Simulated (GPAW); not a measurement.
CoO:

```
CELL_PARAMETERS angstrom
-1.50800 1.50800 2.10725
1.50800 -1.50800 2.10725
1.50800 1.50800 -2.10725
ATOMIC_POSITIONS crystal
Co 0.00000 0.00000 0.00000
O 0.50000 0.50000 0.00000
```

| Property | Result |
| --- | --- |
| Program | GPAW 26.7.0 |
| Task | relaxation of cell and atoms |
| Functional | PBEsol |
| Potentials or basis | PAW data sets generated in the run's folder for this functional |
| Cutoff | 800 eV |
| Basis | pw |
| k mesh | 9 × 9 × 9 |
| Occupations | fermi-dirac, width 0.05 eV |
| Spin | collinear spin, ferromagnetic start |
| Starting moments | [2.0, 0.0] μB |

At the start: pressure -8.5 GPa; volume 9.58 Å³/atom.

**Question.** How do energy, volume and symmetry change on relaxing?

**Answer.** Over 6 steps the energy falls by 12.7 meV/atom and the volume is 9.12 Å³/atom (-4.9 %); space group Fm-3m (No. 225, to 0.05 Å); moment 2.76 μB per cell.

The path:
| step | energy change (eV) | largest force (eV/Å) | pressure (GPa) | volume (Å³) |
| --- | --- | --- | --- | --- |
| 1 | 0.0000 | 0.0000 | -8.49 | 19.17 |
| 2 | -0.0094 | 0.0000 | -6.82 | 18.96 |
| 3 | -0.0250 | 0.0000 | 0.48 | 18.18 |
| 4 | -0.0251 | 0.0000 | -0.04 | 18.23 |
| 5 | -0.0251 | 0.0000 | -0.09 | 18.23 |
| 6 | -0.0255 | 0.0000 | -0.25 | 18.24 |

Final structure:
```cif
data_structure
_symmetry_space_group_name_H-M 'P 1'
_symmetry_Int_Tables_number 1
_cell_length_a 2.9536
_cell_length_b 2.9536
_cell_length_c 2.9536
_cell_angle_alpha 119.933
_cell_angle_beta 119.933
_cell_angle_gamma 90.116
_cell_volume 18.24
loop_
_atom_site_label
_atom_site_type_symbol
_atom_site_fract_x
_atom_site_fract_y
_atom_site_fract_z
_atom_site_occupancy
Co1 Co 0.00000 0.00000 0.00000 1
O1 O 0.50000 0.50000 0.00000 1
```

Caveat: each step starts from the last one's moments, so a moment once lost doesn't come back; the real-space grid changes only in steps as the cell moves; a cell with one magnetic atom can't hold antiferromagnetic order, which such compounds often take.

Timing: the PBEsol cell relaxation behind this (2 atoms in its input) needed 4 min on one thread of Arm Neoverse V1. The host was shared with other jobs.
